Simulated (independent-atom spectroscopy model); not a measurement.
Microprobe k-ratios of Cs₂GeF₆

Material: Cs₂GeF₆, density 4.136 g/cm³ (from a cell in the Crystallography Open Database). k-ratios are calculated against notional pure-element standards by Monte Carlo with 8000 tracks; absorption is included, secondary fluorescence is not, and H to Be give no line. Absorption of lines under 1 keV comes from tables that are poor there, so their k-ratios are uncertain by tens of per cent; lines near an edge of the matrix are ill-defined too.

Beam 20 keV at normal incidence, take-off angle 40°.

```
 line  mass share (%)  k-ratio  k / mass fraction  escaping fraction  mean depth (nm)
Cs Lα            58.8    0.538               0.92               0.89              630
Ge Lα            16.0   0.0560               0.35               0.21              730
 F Kα            25.2   0.0663               0.26               0.14              750
```

Run: 0.92 s of CPU time on 1 thread of Intel(R) Xeon(R) Processor @ 2.60GHz (shared host), peak memory 0.87 GiB. The time includes the standards where they had not yet been cached.
